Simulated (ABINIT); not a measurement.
Runs of ABINIT 10.8.3 (patched build) on SrC2. Symmetry: I4/mmm, No. 139, tetragonal system. Conventional cell: a = 4.114 Å, b = 4.114 Å, c = 6.766 Å, α = 90.00°, β = 90.00°, γ = 90.00°. Sr (site symmetry 4/mmm) is surrounded by 10 C at 2.79 to 2.97 Å. C (site symmetry 4mm) has 1 C at 1.19 Å as nearest neighbours. 

```tsv
task	level	potentials or basis	cell	k mesh	cutoff (eV)	smearing	stop of the response cycle (tolvrs)	acoustic sum rule (asr)	cell freedom (optcell)	optimiser (ionmov)	cutoff smearing ecutsm (Ha)	mesh quality	gap on the mesh (eV)	pressure (GPa)	relaxed volume (Å³/atom)	largest force (eV/Å)
dielectric tensor	PBEsol	PseudoDojo NC SR PBEsol v0.4.1 standard	as given	8 × 8 × 8	1007	fixed	1e-08	2	-	-	-	not flagged	-	5.1	-	6.86
relaxation of cell and atoms	PBEsol	PseudoDojo NC SR PBEsol v0.4.1 standard	relaxed	7 × 7 × 7	1116	fermi-dirac 0.05 eV	-	-	2	2	0.5	not flagged	1.48	0.0	(a)	-
relaxation of cell and atoms	LDA	PseudoDojo NC SR LDA v0.4.1 standard	relaxed	7 × 7 × 7	1116	fermi-dirac 0.05 eV	-	-	2	2	0.5	not flagged	1.34	0.0	(b)	-
optical spectrum	PBEsol	PseudoDojo NC SR PBEsol v0.4.1 standard	as given	10 × 10 × 10	1007	fixed	-	-	-	-	-	not flagged	-	5.1	-	6.86
single point	PBEsol	PseudoDojo NC SR PBEsol v0.4.1 standard	as given	7 × 7 × 7	1007	fermi-dirac 0.05 eV	-	-	-	-	-	not flagged	1.87	5.1	-	6.86
```

Alike in all rows: no spin polarisation.

Q: Estimate the missing entries.

A: (a) 18.45; (b) 17.76.

Caveats: forces of over 1 eV/Å show positions far from the minimum, so gaps and moduli don't describe the material at rest (some runs); an odd mesh through Γ misses points on the zone boundary, where band edges often lie (some runs); the cell is more than 3 GPa from zero pressure, which shifts response properties (some runs); spectra need much finer meshes, so this one isn't converged (some runs).

A k mesh can miss the band edges, and the runs leave out spin-orbit coupling on Sr.

Not every run made on this cell is shown here.

Time and hardware: 5 timed runs behind this (inputs of 3 atoms) took 36 s to 8.8 min of wall time each (median 6.2 min), on 1 to 4 threads or MPI ranks of various AMD EPYC, Arm Neoverse and Intel Xeon processors. For example: PBEsol single point, 36 s on 4 MPI ranks; LDA cell relaxation, 3.7 min on 4 MPI ranks; PBEsol cell relaxation, 8.8 min on 4 MPI ranks. Launch command of the longest: `mpirun --bind-to none -np 4 abinit run.abi > log 2>&1`. This isn't a like-for-like benchmark. The hosts were shared, so the times are rough.
